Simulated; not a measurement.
# Where the states of TaAl3 lie

```cif
data_structure
_symmetry_space_group_name_H-M 'P 1'
_symmetry_Int_Tables_number 1
_cell_length_a 5.0607
_cell_length_b 5.0607
_cell_length_c 5.0607
_cell_angle_alpha 135.393
_cell_angle_beta 135.393
_cell_angle_gamma 64.920
_cell_volume 63.00
loop_
_atom_site_label
_atom_site_type_symbol
_atom_site_fract_x
_atom_site_fract_y
_atom_site_fract_z
_atom_site_occupancy
Ta1 Ta 0.50000 0.50000 0.00000 1
Al1 Al 0.00000 0.00000 0.00000 1
Al2 Al 0.75000 0.25000 0.50000 1
Al3 Al 0.25000 0.75000 0.50000 1
```

The runs use the primitive cell with vectors (-1.921, 1.921, 4.270), (1.921, -1.921, 4.270), (1.921, 1.921, -4.270) Å, to which the k mesh refers.

Structure: COD 4312726, as refined from experiment and not relaxed.

Spin–orbit coupling is left out, though it moves levels of the heavy atoms by tenths of an eV or more.

Computed with DFT, PBE, all-electron LAPW, scalar-relativistic.

The runs use a Γ-centred 9×9×12 k mesh, Fermi–Dirac smearing of 0.05 eV, basis error target 1 meV/atom, no spin polarisation; this mesh doesn't keep the crystal's whole symmetry, which leaves small spurious terms.

States per eV and cell, averaged over 0.6 eV, from -11.2 to 3.0 eV, with energies (bin centres) from the Fermi level; empty bins are left out. The partial columns, the largest 5 alone, are projections on Löwdin-orthogonalised atomic shells (those that the program's projection atoms carry: the occupied ones and, for some elements, an empty d or f shell; other empty shells have no column), summed over atoms of an element. Weights on diffuse s and p shells depend on that basis and aren't pure angular character.

| E (eV) | total | Al 3p | Ta 5d | Al 3s | Ta 6s | Ta 5p |
| --- | --- | --- | --- | --- | --- | --- |
| -11.0 | 0.04 | 0.00 | 0.00 | 0.02 | 0.01 | 0.00 |
| -10.4 | 0.26 | 0.07 | 0.00 | 0.13 | 0.05 | 0.00 |
| -9.8 | 0.41 | 0.16 | 0.00 | 0.18 | 0.06 | 0.00 |
| -9.2 | 0.55 | 0.24 | 0.01 | 0.23 | 0.05 | 0.01 |
| -8.6 | 0.67 | 0.31 | 0.03 | 0.26 | 0.05 | 0.01 |
| -8.0 | 0.86 | 0.41 | 0.06 | 0.31 | 0.05 | 0.01 |
| -7.4 | 0.92 | 0.43 | 0.09 | 0.33 | 0.03 | 0.01 |
| -6.8 | 1.06 | 0.50 | 0.16 | 0.36 | 0.03 | 0.01 |
| -6.2 | 1.00 | 0.48 | 0.17 | 0.29 | 0.03 | 0.01 |
| -5.6 | 1.19 | 0.56 | 0.22 | 0.34 | 0.05 | 0.01 |
| -5.0 | 1.46 | 0.65 | 0.33 | 0.39 | 0.06 | 0.01 |
| -4.4 | 1.23 | 0.60 | 0.31 | 0.24 | 0.05 | 0.01 |
| -3.8 | 1.44 | 0.74 | 0.41 | 0.21 | 0.05 | 0.01 |
| -3.2 | 1.83 | 0.89 | 0.57 | 0.30 | 0.04 | 0.02 |
| -2.6 | 2.60 | 1.35 | 0.94 | 0.22 | 0.04 | 0.02 |
| -2.0 | 3.01 | 1.39 | 1.37 | 0.17 | 0.03 | 0.01 |
| -1.4 | 2.68 | 1.07 | 1.42 | 0.11 | 0.02 | 0.01 |
| -0.8 | 1.39 | 0.39 | 0.91 | 0.04 | 0.01 | 0.00 |
| -0.2 | 0.80 | 0.14 | 0.62 | 0.01 | 0.00 | 0.00 |
| 0.4 | 0.82 | 0.26 | 0.38 | 0.06 | 0.08 | 0.00 |
| 1.0 | 2.61 | 0.78 | 1.18 | 0.29 | 0.21 | 0.01 |
| 1.6 | 3.10 | 0.97 | 1.57 | 0.19 | 0.16 | 0.01 |
| 2.2 | 2.03 | 0.58 | 0.89 | 0.26 | 0.09 | 0.00 |
| 2.8 | 1.42 | 0.48 | 0.33 | 0.35 | 0.07 | 0.00 |

Q: Which of the resolved shells contributes most within 0.3 eV of the Fermi level?

A: Ta 5d, with 76 % of all states there; Al 3p follows with 18 %.

Q: Where is the centre of the filled Ta 5d states between -14 eV and the top of the filled states?

A: -2.57 eV from the Fermi level.

The run behind this (4 atoms in its input) took 3.1 min (wall time) on one thread (processor not recorded). The program was a development build.
